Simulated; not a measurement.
**TePd (P6_3/mmc)**

Computed with DFT r2SCAN, scalar-relativistic, plane waves, PAW.

Settings: cutoff 500 eV, Γ-centred mesh 12×12×8 on the computed 4-atom cell, Gaussian smearing of 0.10 eV; no spin polarisation.

The structure is relaxed at this level of theory with its symmetry kept. Whether it is the stable form of this composition wasn't checked.

```cif
data_structure
_symmetry_space_group_name_H-M 'P6_3/mmc'
_symmetry_Int_Tables_number 194
_cell_length_a 4.1823
_cell_length_b 4.1823
_cell_length_c 5.7389
_cell_angle_alpha 90.000
_cell_angle_beta 90.000
_cell_angle_gamma 120.000
_cell_volume 86.93
loop_
_atom_site_label
_atom_site_type_symbol
_atom_site_symmetry_multiplicity
_atom_site_Wyckoff_symbol
_atom_site_fract_x
_atom_site_fract_y
_atom_site_fract_z
_atom_site_occupancy
Te1 Te 2 c 0.33333 0.66667 0.25000 1
Pd1 Pd 2 a 0.00000 0.00000 0.00000 1
```

```
Space group                                                       : P6_3/mmc (No. 194)
Volume per atom                                                   : 21.73 Å³
Formation energy from the elements' standard states (uncorrected) : -0.351 eV/atom
Generalised Kohn–Sham band gap                                    : none (metal)
Density of states at the Fermi level                              : 1.87 states/eV per cell
Löwdin character within 0.5 eV of the Fermi level                 : Te 5p 59 %, Pd 4d 32 %, unprojected 5 %
Bulk modulus                                                      : 105 GPa
Its pressure derivative                                           : 5.1
Bader charges (e)                                                 : Te (2 in the cell) 0.11, Pd (2 in the cell) -0.11
```

Spin-orbit coupling is left out, which matters for the bands of heavy elements.

Cost: 6 runs of about 13 core-minutes in all, on Arm Neoverse V2 (shared hosts).